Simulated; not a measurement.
The system is CuPd (Skaergaardite).

```
Pd Cu
1.0
     2.98800    0.00000    0.00000
     0.00000    2.98800    0.00000
     0.00000    0.00000    2.98800
Pd Cu
1 1
Direct
  0.50000 0.50000 0.50000
  0.00000 0.00000 0.00000
```

- Program: an electronic-structure code
- Task: relaxation of cell and atoms
- Functional: PBEsol
- Potentials or basis: built-in PAW
- Cutoff: 420 eV (not typed: the program's choice for these potentials)
- k mesh: 9 × 9 × 9
- Occupations: fermi-dirac, width 0.05 eV
- Spin: no spin polarisation

At the start: volume 13.34 Å³/atom.

Task: Where does the relaxation end?

Result: It ends after 3 steps and the volume is 12.99 Å³/atom (-2.6 %); space group Pm-3m (No. 221, to 0.05 Å).

The path:
| step | energy change (eV) | largest force (eV/Å) | volume (Å³) |
| --- | --- | --- | --- |
| 1 | 0.0000 | 0.0000 | 26.68 |
| 2 | -0.0104 | 0.0000 | 25.98 |
| 3 | -0.0100 | 0.0000 | 25.98 |

Final structure:
```xyz
2
Lattice="2.9617 0.0000 0.0000 0.0000 2.9617 0.0000 0.0000 0.0000 2.9617" Properties=species:S:1:pos:R:3 pbc="T T T"
Pd    1.4809    1.4809    1.4809
Cu    0.0000    0.0000    0.0000
```

Caveat: the plane-wave basis is chosen anew once the cell has moved, so the energies of steps on either side of that aren't comparable; the PAW data sets come from PBE, with cores solved anew for the run's functional, which leaves a small shift of forces and pressure.

Timing: the PBEsol cell relaxation behind this (2 atoms in its input) needed 2.4 s of wall time on 2 threads of Arm Neoverse V1, with a peak memory of 0.31 GiB. Launch command: `dft run input.yaml --threads 2 --pin off --max-ram 5632MiB --backend cpu --events-out ev --progress --plain --runs-dir out`. The host was shared with other jobs. The program was a development build.
